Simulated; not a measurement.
AlIr:

```xyz
2
Lattice="2.9946 0.0000 0.0000 0.0000 2.9946 0.0000 0.0000 0.0000 2.9946" Properties=species:S:1:pos:R:3 pbc="T T T"
Ir    1.4973    1.4973    1.4973
Al    0.0000    0.0000    0.0000
```

The cell comes from a database or a generator and needn't be the stable form of this composition.

Base run:

* Program: an electronic-structure code
* Functional: r2SCAN0
* Potentials or basis: built-in PAW
* Cutoff: 500 eV (not typed: the program's choice for these potentials)
* k mesh: 5 × 5 × 5
* Occupations: fermi-dirac, width 0.05 eV
* Spin: no spin polarisation

Its results: band gap on the k mesh 2.29 eV, indirect (least direct gap 3.88 eV); pressure -6.9 GPa.

Problem. The run is repeated on the same cell with these changes: functional from r2SCAN0 to PBEsol; cutoff from 500 eV (not typed: the program's choice for these potentials) to 420 eV (not typed: the program's choice for these potentials). What comes out?

Solution. Band gap on the k mesh 1.12 eV, indirect (least direct gap 1.78 eV); pressure -2.1 GPa.

r2SCAN0 gives the wider gap, since exact exchange removes part of the self-interaction.

Caveats: odd divisions of the mesh miss points on the zone boundary, where band edges often lie, so the gap on the mesh can be too wide; spin-orbit coupling is left out, which moves the levels of the heavy elements; the PAW data sets come from PBE, with cores solved anew for the run's functional, which leaves a small shift of forces and pressure; the density of states is complete only up to the lowest level of the last band computed; the thresholds are loose for stress (some runs).

A k mesh can miss the band edges.

Time and hardware: of two timed runs behind this (inputs of 2 atoms), the shorter took 0.33 s of wall time and the longer 4.8 s, on 2 threads of AMD EPYC 9R45 (Zen 5). Launch command: `dft run input.yaml --threads 2 --pin off --max-ram 5632MiB --backend cpu --events-out ev --progress --plain --runs-dir out`. The hosts were shared with other jobs. The program was a development build.
